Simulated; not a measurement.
# Ba2MgB6O12 — coordination and O-17 quadrupole coupling

Cell: a Materials Project structure (computed, not necessarily an observed phase).

Space group R-3:H (No. 148); a = 7.1494, c = 17.0625 Å, γ = 120.00°.

```
site  Wyckoff  site symmetry       x       y       z
  Ba       6c             3.  0.0000  0.0000  0.7910
  Mg       3a            -3.  0.0000  0.0000  0.0000
   B      18f              1  0.2239  0.1673  0.4115
 O10      18f              1  0.6737  0.1020  0.4125
 O16      18f              1  0.0539  0.2151  0.4116
```

One atom of each set is listed; the run and its k-mesh use a cell of 21 atoms with edges of 7.03, 7.03, 7.03 Å.

Level of theory: DFT, PBE, plane waves and PAW, scalar-relativistic, 420 eV cutoff, Γ-centred 4×4×4 k-points, Fermi–Dirac smearing 0.02 eV.

Q(O-17) = -25.58 mb.

Q: Order the O environments from the weakest to the strongest quadrupole coupling.
A. O10: 1 B at 1.33 Å, 1 Mg at 2.15 Å, angle 122°; also 2 Ba at 2.78–2.94 Å
B. O16: 2 B at 1.41–1.42 Å, angle 124°; also 1 Ba at 2.93 Å

A: A (3.88 MHz, η = 0.34), B (4.88 MHz, η = 0.44).

At O16 V_zz runs parallel to the line that joins its two neighbours (within 2°). Like point charges on the first shell alone (each adding as 1/d³) would give the same order.

Cost: the run behind this (21 atoms in its input) needed 35 s (wall time) on one thread of Arm Neoverse V1. Launch command: `dft run input.yaml --threads 1 --pin off --max-ram 2560MiB --backend cpu --events-out ev --progress --plain --runs-dir out`. The host was shared, and the program was a development build.
